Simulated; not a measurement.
# GeP: hydrostatic pressure series

All numbers below come from an electronic-structure code, DFT PBE, scalar-relativistic, plane waves, PAW. Settings: 420 eV cutoff, 16×16×16 k-mesh, Gaussian smearing of 0.10 eV, no spin polarisation.

The relaxed crystal:

```
CELL_PARAMETERS angstrom
-1.78328 1.78328 2.87101
1.78328 -1.78328 2.87101
1.78328 1.78328 -2.87101
ATOMIC_POSITIONS crystal
Ge 0.00360 0.00360 0.00000
P 0.42340 0.42340 0.00000
```

Cell and atoms are relaxed at each pressure within the symmetry of the start, at zero temperature, so transitions that lower the symmetry aren't seen. The k-mesh given is that at zero pressure and may differ at others. a, b and c are the lengths of the cell vectors above.

A cell with an odd number of electrons and no spin polarisation is a metal by construction and may be lower with spin.

| P (GPa) | V (Å³/atom) | V/V0 | a (Å) | b (Å) | c (Å) |
| --- | --- | --- | --- | --- | --- |
| -2 | 18.82 | 1.031 | 3.866 | 3.866 | 3.866 |
| 0 | 18.26 | 1.000 | 3.821 | 3.821 | 3.821 |
| 2 | 17.80 | 0.975 | 3.784 | 3.784 | 3.784 |
| 5 | 17.22 | 0.943 | 3.736 | 3.736 | 3.736 |
| 10 | 16.43 | 0.900 | 3.670 | 3.670 | 3.670 |
| 20 | 15.28 | 0.837 | 3.568 | 3.568 | 3.568 |
| 40 | 13.57 | 0.743 | 3.373 | 3.373 | 3.373 |

(1) Does the structure keep its space group?

Results:

(1) No: I4mm (107) at -2 GPa, I4mm (107) at 0 GPa, I4mm (107) at 2 GPa, I4mm (107) at 5 GPa, I4mm (107) at 10 GPa, I4mm (107) at 20 GPa, Fm-3m (225) at 40 GPa.

Timing: 7 of the runs behind this (inputs of 2 atoms) took 27 s to 2.2 min of wall time each (median 76 s), on 1 to 4 threads of Intel Xeon at 2.3 GHz (where recorded). Among them: PBE cell relaxation, 27 s on 4 threads. Launch command of the longest: `dft run input.yaml --threads 1 --pin off --max-ram 1331MiB --backend cpu --events-out ev --progress --plain --runs-dir out`. Some hosts were shared with other jobs. The program was a development build.
